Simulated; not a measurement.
**Self-consistent states of KNiF3 (Pm-3m)**

**Measured values to compare with.**

“Incipient geometric lattice instability of cubic fluoroperovskites”, 2021, arxiv:2110.13026 quotes, for a bulk crystal of KNiF3: Néel temperature 244.8 K.

The calculation is set against this at the end.

Level of theory: PBE+U, U_eff = 6.0 eV (Dudarev form) on Ni d, fully localised double counting, scalar-relativistic datasets, 420 eV, PAW set soft_2, 5×5×5 mesh, Gaussian smearing of 0.05 eV; plane-wave PAW code unnamed.

```xyz
5
Lattice="4.0000 0.0000 0.0000 0.0000 4.0000 0.0000 0.0000 0.0000 4.0000" Properties=species:S:1:pos:R:3 pbc="T T T"
K     0.0000    0.0000    0.0000
Ni    2.0000    2.0000    2.0000
F     2.0000    2.0000    0.0000
F     0.0000    2.0000    2.0000
F     2.0000    0.0000    2.0000
```

The structure is that of a cell as deposited in COD, unrelaxed.

Cell and atoms stay fixed, and the cell was started in 11 ways, without spin–orbit coupling. The starts were built for 8 d electrons on Ni, a formal count that the converged states needn't keep. Starting moments of the plain starts: Ni2 2.00 μB (atoms counted from 1).

Energies count from the lowest free state found; constrained states (a lock kept on the moments, or spin off) can lie above or below free ones. A natural orbital (eigenvector of a shell's occupation matrix) is counted as filled above 0.75 (0.9 in a metal) and as partly filled from 0.35 up to that; ↑ and ↓ are the spin channels.

```csv
state,reached from,ΔE (meV/atom),gap (eV),P (GPa),cell spin moment (μB),site spin moments (μB),shell filling,Hubbard energy (eV/cell),flags
1,"total moment held at first, then free, 1.00 μB per cell; ferromagnetic start, free, symmetry kept, no search; ferromagnetic start, free, natural orbitals of the symmetric run filled by rank; 1 more",0.0,4.43,6.3,2.00,Ni 1.76,"Ni 5↑ 3↓, 8.17 e",0.53,–
2,"total moment locked, 1.80 μB per cell (constrained)",85.4,metal,6.0,1.80,Ni 1.63,"Ni 5↑ 3↓, 8.24 e",0.86,–
3,"total moment locked, 1.50 μB per cell (constrained)",203.9,metal,5.4,1.50,Ni 1.41,"Ni 5↑ 3↓, 8.32 e",1.34,–
4,site moments held at Ni2 1.06 μB (constrained),300.9,metal,–,1.37,Ni 1.06; F 0.06,"Ni 3↑(+2 partly) 3↓, 8.39 e",1.84,lock stalled near its target
5,"total moment locked, 1.00 μB per cell (constrained)",367.8,metal,3.9,1.00,Ni 1.00,"Ni 3↑(+2 partly) 3↓, 8.42 e",2.08,–
6,site moments held at Ni2 0.53 μB (constrained),471.0,metal,–,0.71,Ni 0.53,"Ni 3↑(+2 partly) 3↓(+2 partly), 8.46 e",2.58,lock stalled near its target
7,"total moment locked at zero, no site moments, 0.00 μB per cell (constrained)",529.7,metal,2.1,0.00,under 0.05,"Ni 3↑(+2 partly) 3↓(+2 partly), 8.48 e",2.85,–
8,no spin polarisation,529.7,metal,2.1,0.00,under 0.05,"Ni 3 filled, 2 partly in each spin, 8.48 e",2.85,–
```

The lowest free state (state 1) has 8 d electrons in filled orbitals, 2 of them unpaired, the high-spin filling, a gap of 4.43 eV and a whole-number cell moment of 2 μB, as a collinear insulator must have. Its natural occupations are Ni2 spin up: 1.00 1.00 1.00 1.00 1.00; Ni2 spin down: 0.09 0.09 1.00 1.00 1.00. Since all bands are wholly filled or empty, the fractional occupations (0.09) come from mixing of the shell with the neighbours' orbitals (covalency), not from partly filled bands. The Hubbard potential on a natural orbital is U(½ − λ), so on Ni2 an orbital at λ = 1.00 is pushed 5.4 eV below one at λ = 0.09 of the same spin (U × 0.91). The least gap, 4.43 eV, lies between opposite spins; within this spin the gap is 5.36 eV. The crystal field splits d orbitals too, which this count leaves out.

All 4 free starts end within 3 meV/atom of the lowest, so here the result hardly hangs on the start.

With one Ni ion in the cell, Ni moments can't oppose each other.

In the lowest free state the fixed cell carries a pressure of 6.3 GPa (the cell is smaller than this level of theory would relax to); relaxing would change energies and could change the order of close states.

Measured magnetic order: antiferromagnetic, with a Néel temperature of 244.8 K (quoted in “Incipient geometric lattice instability of cubic fluoroperovskites”, 2021, arxiv:2110.13026). The lowest state here has parallel moments, the only order that a cell with one magnetic ion allows, so it isn't the measured ground state.

The lowest state found needn't be the ground state of this level of theory. For metallic states the mesh is coarse, so energy differences carry some meV/atom. U wasn't fitted or computed for this material, so the results show what this U gives and needn't match the real solid. Stress under a held lock on site moments or directions isn't converged. A gap on the mesh alone may shrink between mesh points.

Cost: 11 timed runs behind this (inputs of 5 atoms) needed 1.2 to 12 s of wall time each (median 2.4 s), on 4 threads of Arm Neoverse V1. Launch command: `dft run input.yaml --threads 4 --pin off --max-ram 6144MiB --backend cpu --events-out ev --progress --plain --runs-dir out`. The hosts were shared, and the program was a development build.
